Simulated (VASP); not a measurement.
# TiH2 (I4/mmm) in VASP: notebook

The runs below take TiH2 through single point, with PBE.

Everything below comes from runs of VASP 6.6.1. Logs are shortened: lines on timing, memory, paths and dates and some standing lists are left out, and cuts for length are marked.

## (1) Starting point

The structure is tetragonal, space group I4/mmm (No. 139). The conventional cell has a = 3.193 Å, b = 3.193 Å, c = 4.267 Å, α = 90.00°, β = 90.00°, γ = 90.00°. Around Ti (site symmetry 4/mmm) lie 8 H at 1.92 Å. H (site symmetry -4m2) has 4 Ti at 1.92 Å and 2 H at 2.13 Å as nearest neighbours.

## (2) Single point, PBE

File INCAR:

```
PREC = Accurate
ENCUT = 400
EDIFF = 1E-6
ISMEAR = 0
SIGMA = 0.5
LREAL = False
LASPH = True
NELM = 100
ALGO = Normal
ISIF = 2
LWAVE = False
LCHARG = False
GGA = PE
ADDGRID = False
```

File KPOINTS:

```
regular mesh
0
Gamma
  5 5 5
```

File POSCAR:

```
TiH2
1.0
   -1.5965000000      1.5965000000      2.1335000000
    1.5965000000     -1.5965000000      2.1335000000
    1.5965000000      1.5965000000     -2.1335000000
Ti H
1 2
Direct
    0.0000000000      0.0000000000      0.0000000000
    0.2500000000      0.7500000000      0.5000000000
    0.7500000000      0.2500000000      0.5000000000
```

Potentials or basis: VASP PAW PBE potentials, release 64 (Ti_sv, H).

Launch:

```
$ cat potpaw_PBE.64/Ti_sv/POTCAR potpaw_PBE.64/H/POTCAR > POTCAR
$ mpirun -np 1 vasp_std > vasp.out
```

OUTCAR:

```text
PREC = Accurate
   ENCUT = 400
   EDIFF = 1E-6
   ISMEAR = 0
   LREAL = False
   LASPH = True
   NELM = 100
   ISIF = 2
   GGA = PE

 Found     18 irreducible k-points:

 Following reciprocal coordinates:
            Coordinates               Weight
  0.000000  0.000000  0.000000      1.000000
  0.200000  0.000000 -0.000000      8.000000
  0.400000  0.000000 -0.000000      8.000000
  0.200000  0.200000 -0.000000      8.000000
  0.400000  0.200000 -0.000000     16.000000
 -0.400000  0.200000  0.000000     16.000000
   k-points           NKPTS =     18   k-points in BZ     NKDIM =     18   number of bands    NBANDS=     11
   number of dos      NEDOS =    301   number of ions     NIONS =      3
   total plane-waves  NPLWV =   8000
   dimension x,y,z NGX =    20 NGY =   20 NGZ =   20
   dimension x,y,z NGXF=    40 NGYF=   40 NGZF=   40
   ions per type =               1   2
   NGX,Y,Z   is equivalent  to a cutoff of  10.70, 10.70, 10.70 a.u.
   NGXF,Y,Z  is equivalent  to a cutoff of  21.41, 21.41, 21.41 a.u.
 SYSTEM =  unknown system
   PREC   = accura    normal or accurate (medium, high low for compatibility)
   ISTART =      0    job   : 0-new  1-cont  2-samecut
   ICHARG =      2    charge: 1-file 2-atom 10-const
   ISPIN  =      1    spin polarized calculation?
   LNONCOLLINEAR =      F non collinear calculations
   LSORBIT =      F    spin-orbit coupling
   LASPH  =      T    aspherical Exc in radial PAW
   ENCUT  =  400.0 eV  29.40 Ry    5.42 a.u.   5.07  5.07  5.07*2*pi/ulx,y,z
   NELM   =    100;   NELMIN=  2; NELMDL= -5     # of ELM steps
   EDIFF  = 0.1E-05   stopping-criterion for ELM
   LREAL  =      F    real-space projection
   EDIFFG = 0.1E-04   stopping-criterion for IOM
   NSW    =      0    number of steps for IOM
   IBRION =     -1    ionic relax: 0-MD 1-quasi-New 2-CG
   NFREE  =      0    steps in history (QN), initial steepest desc. (CG)
   ISIF   =      2    stress and relaxation
   ISYM   =      2    0-nonsym 1-usesym 2-fastsym
   POTIM  = 0.5000    time-step for ionic-motion
   TEBEG  =    0.0;   TEEND  =   0.0 temperature during run
   PSTRESS=    0.0 pullay stress
   NELECT =      14.0000    total number of electrons
   NUPDOWN=      -1.0000    fix difference up-down
   EMIN   =  10.00;   EMAX   =-10.00  energy-range for DOS
   EFERMI =   0.00;   METHOD = LEGACY
   ISMEAR =     0;   SIGMA  =   0.50  broadening in eV -4-tet -1-fermi 0-gaus
   EFERMI_NEDOS =   21; number of points for ismear=-14 and -15
   IALGO  =     38    algorithm
   IMIX   =      4    mixing-type and parameters
     AMIX     =   0.40;   BMIX     =  1.00
     AMIX_MAG =   1.60;   BMIX_MAG =  1.00
  volume/ion in A,a.u.               =       7.25        48.93
  Fermi-wavevector in a.u.,A,eV,Ry     =   1.413472  2.671076 27.183139  1.997904
  Thomas-Fermi vector in A             =   2.535114
   LORBIT       =      0    0 simple, 1 ext, 2 COOP (PROOUT), +10 PAW based schemes
   GGA     = PE    functional components
   LHFCALC =     F    Hartree Fock is set to
   AEXX    =    0.0000 exact exchange contribution
   IVDW    =     0    specifies the selected vdW correction
   LEPSILON=     F    determine dielectric tensor
   LRPA    =     F    only Hartree local field effects (RPA)
 non-spin polarized calculation
 Gauss-broadening in eV      SIGMA  =   0.50
  energy-cutoff  :      400.00
  volume of cell :       21.75
 maximum number of plane-waves:       415
   NGX = 11   NGY = 11   NGZ = 11

 number of electron      14.0000014 magnetization

 Free energy of the ion-electron system (eV)
  ---------------------------------------------------
  ext. energy  EPLUGINS =         0.00000000
  ---------------------------------------------------
  free energy    TOTEN  =       -16.14287993 eV

  energy without entropy =      -15.98660568  energy(sigma->0) =      -16.06474281

 E-fermi :   7.7379     XC(G=0): -11.5314

 val. band max:        7.6848572203   @ k =   0.0000   0.0000   0.0000
 cond. band min:       7.8687015007   @ k =   0.4000   0.0000  -0.0000
 fundamental gap:      0.1838442804
 Fermi energy:         7.7378835662

 k-point     1 :       0.0000    0.0000    0.0000
  band No.  band energies     occupation
      1     -49.4998      2.00000
      2     -25.5912      2.00000
      3     -25.5912      2.00000
      4     -25.5755      2.00000
      5      -2.7649      2.00000
      6       7.4007      1.65971
      7       7.4007      1.65971
      8       7.6849      1.11922
      9       8.2439      0.15237
     10       9.0138      0.00031
     11       9.4130      0.00000

 k-point     2 :       0.2000    0.0000   -0.0000
  band No.  band energies     occupation
      1     -49.4801      2.00000
      2     -25.7233      2.00000
      3     -25.6129      2.00000
      4     -25.5932      2.00000
      5      -1.8410      2.00000
      6       4.6033      2.00000
      7       7.6364      1.22597
      8       7.8894      0.66827
      9       9.0075      0.00033
     10       9.2487      0.00002
     11      11.6272      0.00000

 k-point     3 :       0.4000    0.0000   -0.0000
  band No.  band energies     occupation
      1     -49.4488      2.00000
      2     -25.9394      2.00000
      3     -25.6478      2.00000
      4     -25.6132      2.00000
      5       0.0451      2.00000
      6       2.8045      2.00000
      7       7.4475      1.58848
      8       7.8687      0.71138
      9       9.7503      0.00000
     10       9.8731      0.00000
     11      12.7659      0.00000

 k-point     4 :       0.2000    0.2000   -0.0000
  band No.  band energies     occupation
      1     -49.4564      2.00000
      2     -25.8320      2.00000
      3     -25.6939      2.00000
      4     -25.6093      2.00000
      5      -0.4687      2.00000
      6       3.1493      2.00000
      7       7.3136      1.76987
      8       8.4605      0.04096
      9       8.6239      0.01221
     10      10.0115      0.00000
     11      13.0945      0.00000

 k-point     5 :       0.4000    0.2000   -0.0000
  band No.  band energies     occupation
      1     -49.4364      2.00000
      2     -25.9238      2.00000
      3     -25.7413      2.00000
      4     -25.6418      2.00000
      5       1.0788      2.00000
      6       2.3342      2.00000
      7       6.5973      1.99875
      8       8.2951      0.11505
      9       9.6879      0.00000
     10      10.6982      0.00000
     11      12.2793      0.00000

 k-point     6 :      -0.4000    0.2000    0.0000
  band No.  band energies     occupation
      1     -49.4481      2.00000
      2     -25.8766      2.00000
      3     -25.6826      2.00000
      4     -25.6511      2.00000
      5       0.1191      2.00000
      6       2.8333      2.00000
      7       6.8289      1.98986
      8       8.4362      0.04824
      9       9.3914      0.00000
     10       9.9568      0.00000
     11      13.3731      0.00000

 [... further k-points ...]

------------------------ aborting loop because EDIFF is reached ----------------------------------------

  FORCE on cell =-STRESS in cart. coord.  units (eV):
  Direction    XX          YY          ZZ          XY          YZ          ZX
  --------------------------------------------------------------------------------------
  -------------------------------------------------------------------------------------
  Total       -0.3469199     -0.3469199      0.1031991      0.0000000      0.0000000     -0.0000000
  in kB      -25.5534392    -25.5534392      7.6014429      0.0000000      0.0000000     -0.0000000
  external PRESSURE =     -14.5018119 kB  Pullay stress =       0.0000000 kB

 VOLUME and BASIS-vectors are now :
 -----------------------------------------------------------------------------
  energy-cutoff  :      400.00
  volume of cell :       21.75
      direct lattice vectors                 reciprocal lattice vectors
    -1.596500000  1.596500000  2.133500000     0.000000000  0.313185092  0.234356691
     1.596500000 -1.596500000  2.133500000     0.313185092  0.000000000  0.234356691
     1.596500000  1.596500000 -2.133500000     0.313185092  0.313185092  0.000000000

 POSITION                                       TOTAL-FORCE (eV/Angst)
 -----------------------------------------------------------------------------------
      0.00000      0.00000      0.00000         0.000000     -0.000000      0.000000
      1.59650     -0.00000      1.06675        -0.000000      0.000000      0.000000
     -0.00000      1.59650      1.06675         0.000000     -0.000000     -0.000000
 -----------------------------------------------------------------------------------
    total drift:                               -0.000000     -0.000000      0.000000

  FREE ENERGIE OF THE ION-ELECTRON SYSTEM (eV)
  ---------------------------------------------------
  free  energy   TOTEN  =       -16.1428799320 eV

  energy  without entropy=      -15.9866056794  energy(sigma->0) =      -16.06474281
```

Wall time 4.3 s (1 thread of Intel Xeon Platinum 8259CL at 2.50GHz (Skylake/Cascade Lake), shared host); peak memory 0.12 GiB.

The run converged, but some of its settings lie outside the range that counts as converged, so its numbers aren't taken as properties of the crystal.

What came out:

| Item | Value |
| --- | --- |
| Free energy | -16.1429 eV |
| Pressure | -1.5 GPa |
| Band gap on the k mesh | none (metal or under the smearing width) |

Caveat: the k mesh is coarse (spacing up to 0.56 Å⁻¹), so the values aren't converged.

## (3) Single point, PBE

INCAR is that of step 2.

KPOINTS is that of step 2.

File POSCAR:

```
TiH2
1.0
   -1.5965000000      1.5965000000      2.1335000000
    1.5965000000     -1.5965000000      2.1335000000
    1.5965000000      1.5965000000     -2.1335000000
Ti H
1 2
Direct
   -0.0329690000     -0.0137000000      0.0022820000
    0.2287160000      0.7061570000      0.4564210000
    0.7550010000      0.2763270000      0.5215660000
```

Potentials or basis: VASP PAW PBE potentials, release 64 (Ti_sv, H).

Launch:

```
$ cat potpaw_PBE.64/Ti_sv/POTCAR potpaw_PBE.64/H/POTCAR > POTCAR
$ mpirun -np 1 vasp_std > vasp.out
```

Wall time 9 s (1 thread of Intel Xeon Platinum 8259CL at 2.50GHz (Skylake/Cascade Lake), shared host); peak memory 0.13 GiB.

These settings aren't checked as converged: the numbers below hold their error.

What came out:

| Property | Result |
| --- | --- |
| Free energy | -16.0506 eV |
| Pressure | -0.3 GPa |
| Largest force | 0.725 eV/Å |
| Band gap on the k mesh | none (metal or under the smearing width) |

Caveat: the k mesh is coarse (spacing up to 0.56 Å⁻¹), so the values aren't converged.

## (4) Single point, PBE

Changes to INCAR since step 3:

```diff
@@ -4,3 +4,3 @@
 ISMEAR = 0
-SIGMA = 0.5
+SIGMA = 0.2
 LREAL = False
```

KPOINTS is that of step 3.

File POSCAR:

```
TiH2
1.0
   -1.5965000000      1.5965000000      2.1335000000
    1.5965000000     -1.5965000000      2.1335000000
    1.5965000000      1.5965000000     -2.1335000000
Ti H
1 2
Direct
    0.0000000000      0.0000000000      0.0000000000
    0.2500000000      0.7500000000      0.5000000000
    0.7500000000      0.2500000000      0.5000000000
```

Launch:

```
$ cat potpaw_PBE.64/Ti_sv/POTCAR potpaw_PBE.64/H/POTCAR > POTCAR
$ mpirun -np 1 vasp_std > vasp.out
```

Run time: 4.3 s. Hardware: 1 thread of Intel Xeon Platinum 8259CL at 2.50GHz (Skylake/Cascade Lake), shared host; peak memory 0.12 GiB.

The run converged, but some of its settings lie outside the range that counts as converged, so its numbers aren't taken as properties of the crystal.

What came out:

```yaml
Free_energy: -16.0799 eV
Pressure: -2.2 GPa
Band_gap_on_the_k_mesh: none (metal or under the smearing width)
```

Caveat: the k mesh is coarse (spacing up to 0.56 Å⁻¹), so the values aren't converged.

## (5) Single point, PBE

INCAR is that of step 4.

KPOINTS is that of step 4.

File POSCAR:

```
TiH2
1.0
   -1.5965000000      1.5965000000      2.1335000000
    1.5965000000     -1.5965000000      2.1335000000
    1.5965000000      1.5965000000     -2.1335000000
Ti H
1 2
Direct
   -0.0329690000     -0.0137000000      0.0022820000
    0.2287160000      0.7061570000      0.4564210000
    0.7550010000      0.2763270000      0.5215660000
```

Launch:

```
$ cat potpaw_PBE.64/Ti_sv/POTCAR potpaw_PBE.64/H/POTCAR > POTCAR
$ mpirun -np 1 vasp_std > vasp.out
```

Run time: 8.9 s. Hardware: 1 thread of Intel Xeon Platinum 8259CL at 2.50GHz (Skylake/Cascade Lake), shared host; peak memory 0.13 GiB.

These settings aren't checked as converged: the numbers below hold their error.

Results:

- Free energy: -15.9881 eV
- Pressure: -1.0 GPa
- Largest force: 0.730 eV/Å
- Band gap on the k mesh: none (metal or under the smearing width)

Caveat: the k mesh is coarse (spacing up to 0.56 Å⁻¹), so the values aren't converged.

## (6) For comparison

An earlier run on the cell as given: functional PBE; potentials or basis VASP PAW PBE potentials, release 64 (Ti_sv, H); cutoff 520 eV; k mesh 12 × 12 × 12; occupations fermi-dirac, width 0.05 eV; no spin polarisation.

* Pressure: -1.0 GPa
* Band gap on the k mesh: none (metal or under the smearing width)
